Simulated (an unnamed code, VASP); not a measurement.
Li5Al4Si4: VASP beside the unnamed code

```
Li Al Si
1.0
     5.90788    0.00000    0.00000
     0.00000    5.90788    0.00000
     0.00000    0.00000   17.43091
Li Al Si
5 4 4
Cartesian
  2.9539 0.0000 1.0000
  2.9384 2.9385 3.8466
  0.0195 0.0190 3.8576
  0.0000 2.9539 1.0000
  4.4196 4.4196 6.0330
  0.0000 0.0000 1.0000
  0.0284 2.9292 3.9725
  2.9289 0.0284 3.9701
  2.9539 2.9539 1.0000
  1.4761 1.4744 2.3578
  1.4869 4.4247 5.3680
  4.4226 1.4875 5.3676
  4.4332 4.4313 2.4008
```

Alike in both runs: functional LDA; k mesh 4 × 4 × 1; occupations gaussian, width 0.15 eV; no spin polarisation.

The unnamed code relaxed the structure, and its values are those at the end. VASP's run is a single point on that final structure, the one shown.

```csv
,VASP,unnamed code
version,VASP 6.6.1,unnamed code
potentials or method,"VASP PAW LDA potentials, release 64 (Li_sv, Al, Si)","scalar-relativistic, plane waves, PAW"
plane-wave cutoff (eV),520,420
valence electrons in the cell,43,43
```

|  | VASP | unnamed code | unnamed code less VASP |
| --- | --- | --- | --- |
| rms of the force components (eV/Å) | 0.113 | 0.112 | -0.0006 |

The unnamed code warned: «xc_potential_rough_in_thin_density».

Time and hardware:

- unnamed code: 52 s of wall time on 2 threads (processor not recorded), started by `dft run input.yaml --threads 2 --pin off --max-ram 5120MiB --backend cpu --events-out ev --progress --plain --runs-dir out`.

Each time is that of a single run on a host shared with other jobs, which can slow it. The unnamed code's time covers its whole relaxation, of 10 steps. The unnamed code was a development build.
